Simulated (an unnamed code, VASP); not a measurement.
NiO2: VASP beside the unnamed code

The input INCAR:

```
SYSTEM = NiO2
PREC     = Accurate       ! precision mode
ENCUT    = 520            ! plane-wave cutoff, eV
EDIFF    = 1E-7           ! SCF threshold, eV
ISMEAR   = -1             ! smearing method
SIGMA    = 0.05           ! smearing width, eV
LREAL    = .False.        ! projectors in reciprocal space
LASPH    = .True.         ! aspherical terms in the spheres
NELM     = 120            ! most SCF steps
ALGO     = Normal         ! electronic algorithm
ISIF     = 2              ! what is computed and relaxed
LWAVE    = .False.        ! write WAVECAR
LCHARG   = .False.        ! write CHGCAR
ISPIN    = 2              ! spin polarisation
MAGMOM   = 1 0 0          ! initial moments
LORBIT   = 11             ! projections on sites
LMAXMIX  = 4              ! l up to which the mixer works
GGA      = PE             ! functional
NBANDS   = 22             ! bands
```

Contents of KPOINTS:

```
Automatic mesh
0
Gamma
  11 11 6
  0 0 0
```

The input POSCAR:

```
NiO2
1.0
    2.7987818650      0.0000000000      0.0000000000
   -1.3993909325      2.4238161948      0.0000000000
    0.0000000000      0.0000000000      4.6182730000
Ni O
1 2
Direct
    0.0205120000      0.0253300000      0.4928640000
    0.3270910000      0.6781210000      0.2919430000
    0.6816100000      0.3323840000      0.7119440000
```

input.yaml

```yaml
crystal:
  lattice:
    - [2.798781865, 0.0, 0.0]
    - [-1.3993909325, 2.4238161948, 0.0]
    - [0.0, 0.0, 4.618273]
  atoms:
    - { symbol: Ni, position: [0.020512, 0.02533, 0.492864], spin: 1.0 }
    - { symbol: O, position: [0.327091, 0.678121, 0.291943] }
    - { symbol: O, position: [0.68161, 0.332384, 0.711944] }
hamiltonian:
  xc: pbe
  pseudopotentials: { kind: paw }
magnetization:
  spin_polarized: true
kpoints:
  mp_grid: { grid: [11, 11, 6] }
scf:
  occupations: { method: fermi_dirac, width: 0.05 }
output:
  forces: true
  stress: true
  eigenvalues: true
```

Change from the starting cell: atoms moved at random, drawn with an rms of 0.05 Å.

Alike in both runs: task single point; functional PBE; k mesh 11 × 11 × 6; occupations fermi-dirac, width 0.05 eV; collinear spin, ferromagnetic start.

```csv
,VASP,unnamed code
version,VASP 6.6.1,unnamed code
potentials or method,"VASP PAW PBE potentials, release 64 (Ni, O)",unnamed-code PAW
plane-wave cutoff (eV),520,420
valence electrons in the cell,22,30
```

VASP gave:

| Quantity | Value |
| --- | --- |
| gap on the k mesh at the Fermi level (eV) | 0.83 |
| least direct gap on the mesh (eV) | 1.09 |
| pressure (GPa) | 2.0 |
| largest component of the traceless stress (GPa) | 4.93 |
| rms of the force components (eV/Å) | 0.742 |
| net moment per atom (μB) | 0.00 |

Task: What did the unnamed code give for the same quantities?

Result: gap on the k mesh at the Fermi level (eV): 0.86; least direct gap on the mesh (eV): 1.12; pressure (GPa): 1.4; largest component of the traceless stress (GPa): 4.90; rms of the force components (eV/Å): 0.744; net moment per atom (μB): 0.00.

Atom by atom the forces differ by 0.036 eV/Å (rms over components). The two sets of potentials don't hold the same shells in valence.

Caveats: an odd mesh through Γ misses points on the zone boundary, where band edges often lie (VASP); odd divisions of the mesh miss points on the zone boundary, where band edges often lie, so the gap on the mesh can be too wide (unnamed code); the pressure holds a Pulay correction of +0.9 GPa for the finite cutoff (unnamed code); the starting moments weren't kept (unnamed code).

Run times:

|  | VASP | unnamed code |
| --- | --- | --- |
| wall time | not given | 46 s |
| run on | 1 core | 1 thread |
| processor | Intel Xeon Platinum 8488C (Sapphire Rapids) | Intel Xeon at 2.3 GHz |
| launch command | `mpirun -np 1 vasp_std > vasp.out` | `dft run input.yaml --threads 1 --pin off --max-ram 3584MiB --backend cpu --events-out ev --progress --plain --runs-dir out` |

Each time is that of a single run on a shared host, so it is rough. A run may also have computed things that aren't shown. The unnamed code was a development build.
